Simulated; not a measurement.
LiH₃O₂, one structure, two calculations

Cell: a COD entry (perhaps calculated rather than measured), ions relaxed with PBE at fixed cell.

Space group C2/m (No. 12); a = 7.4153, b = 8.3054, c = 3.1950 Å, β = 110.11°.

```
site  Wyckoff  site symmetry       x       y       z
  Li       4h              2  0.5000  0.8467  0.5000
  H3       4i              m  0.2622  0.0000  0.6664
  H5       8j              1  0.6128  0.6317  0.1367
  O9       4i              m  0.2842  0.0000  0.3825
 O11       4g              2  0.5000  0.7072  0.0000
```

One atom of each set is listed; the run and its k-mesh use a cell of 12 atoms with edges of 5.57, 5.57, 3.19 Å.

First run. The numbers come from a DFT calculation (PBE, plane waves and PAW, scalar-relativistic, 420 eV cutoff, Γ-centred 4×4×7 k-points, Fermi–Dirac smearing 0.02 eV).

```
site  V_zz (10²¹ V/m²)     η
  Li            -0.063  0.92
  H3              4.15  0.01
  H5              2.36  0.13
  O9             12.48  0.02
 O11            -11.01  0.83
```

Second run. The same atoms and settings, except that the functional is r2SCAN and the cutoff is 500 eV.

Question: Given the first result, estimate the second.

Answer: 

```csv
site,V_zz,η,change of V_zz
Li,0.061,0.96,–
H3,4.08,0.01,-0.07
H5,2.26,0.14,-0.10
O9,13.00,0.00,+0.52
O11,-11.34,0.82,-0.33
```

The largest change of V_zz along a kept axis is on O9, from 12.48 to 13.00. In per cent, |V_zz| changes by -4 to -2 on H, +3 to +4 on O (all sites that start above 0.5). On Li the largest principal value lies along another axis in the second run, so the two V_zz can't be compared directly.

With these PAW files V_zz is typically within 2 to 3 % of all-electron values, but misses above 10 % occur on Li. The lattice is static: at room temperature water may turn and average the couplings of its hydrogen.
For the second run: The largest force is 0.5 eV/Å, so the atoms aren't at the calculated equilibrium and relaxing them would move these values.

Of two timed runs behind this (inputs of 12 atoms), the shorter needed 19 s of wall time and the longer 22 s, on one thread of Arm Neoverse V2. Launch command: `dft run input.yaml --threads 1 --pin off --max-ram 2560MiB --backend cpu --events-out ev --progress --plain --runs-dir out`. The hosts were shared, and the program was a development build.
